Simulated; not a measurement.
**What DFT gives for ThMn2Si2**

```yaml
crystal:
  lattice:
    - [0.00000, 4.07928, 0.00000]
    - [4.07928, 0.00000, 0.00000]
    - [2.03964, 2.03964, -5.32254]
  atoms:
    - { symbol: Th, position: [0.00000, 0.00000, 0.00000] }
    - { symbol: Si, position: [0.38600, 0.38600, 0.22800] }
    - { symbol: Si, position: [0.61400, 0.61400, 0.77200] }
    - { symbol: Mn, position: [0.75000, 0.25000, 0.50000] }
    - { symbol: Mn, position: [0.25000, 0.75000, 0.50000] }
```

Level: PBE, no spin polarisation; 420 eV; 9×9×9 Γ-centred mesh; fermi-dirac occupations (width 0.1 eV); the program, fixed geometry.

**Forces.** The largest is on Si3 (and as large on other atoms): 2.18 eV/Å, components (0.00, 0.00, 2.18). It makes 180° with the line to a nearest neighbour, Si2 at 2.43 Å, pointing away from it.
**Formation energy.** -0.36 eV an atom against the elements' usual phases (free molecules for gases, crystals otherwise, with no correction for O₂ or N₂), so it is bound against them; other compounds may still compete. Relaxing would lower it.
**Stress.** The pressure is -12.5 GPa (compression positive), so with the atoms held at these fractions the cell would first shrink; the forces are large, so a full relaxation may end otherwise. The principal stresses -14.5, -11.5, -11.5 GPa differ, so its shape would change too.
**Electronic structure.** It is a metal, with about 9.9 states/eV a cell as the mean within 0.25 eV of the Fermi level, mostly Mn d (83 %).
**Charges.** Bader charges in e: Th +1.62, Mn +0.05, Si -0.86. In the mean Th gives up most and Si takes most.

Origin: a database entry at a rescaled volume. Caveats: no spin polarisation, so a magnetic state may lie lower; forces this large suggest misplaced atoms in the database entry; atoms or cell far from equilibrium.

The run behind this (5 atoms in its input) needed 41 s on one thread (processor not recorded). The program was a development build.
